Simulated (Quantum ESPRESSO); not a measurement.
The system is NiS.

```
CELL_PARAMETERS angstrom
3.42500 0.00000 0.00000
-1.71250 2.96614 0.00000
0.00000 0.00000 5.34000
ATOMIC_POSITIONS crystal
Ni 0.00000 0.00000 0.50000
Ni 0.00000 0.00000 0.00000
S 0.66667 0.33333 0.75000
S 0.33333 0.66667 0.25000
```

Base run:

```yaml
Program: Quantum ESPRESSO 7.5
Functional: PBEsol
Potentials_or_basis: GBRV 1.5 PBEsol
Cutoff: 612 eV
Density_cutoff: 4898 eV
k_mesh: 9 × 9 × 5
Occupations: fermi-dirac, width 0.05 eV
Spin: collinear spin, ferromagnetic start
Starting_moments: "[1.0, 1.0, 0.0, 0.0] μB"
```

Its results: band gap on the k mesh none (metal or under the smearing width); pressure -8.4 GPa; net moment 0.00 μB per cell.

Question: The run is repeated on the same cell with these changes: functional from PBEsol to LDA; potentials or basis from GBRV 1.5 PBEsol to GBRV 1.5 LDA. What comes out?

Answer: Band gap on the k mesh none (metal or under the smearing width); pressure -12.3 GPa; net moment 0.00 μB per cell.

Not every run made on this cell is shown here.

Wall-clock times with 4 atoms in the input: PBEsol band structure, 5.3 min; LDA band structure, 5.9 min. They ran on 2 MPI ranks of Intel Xeon at 2.5 GHz (Skylake/Cascade Lake). This isn't a like-for-like benchmark. The hosts were shared with other jobs.
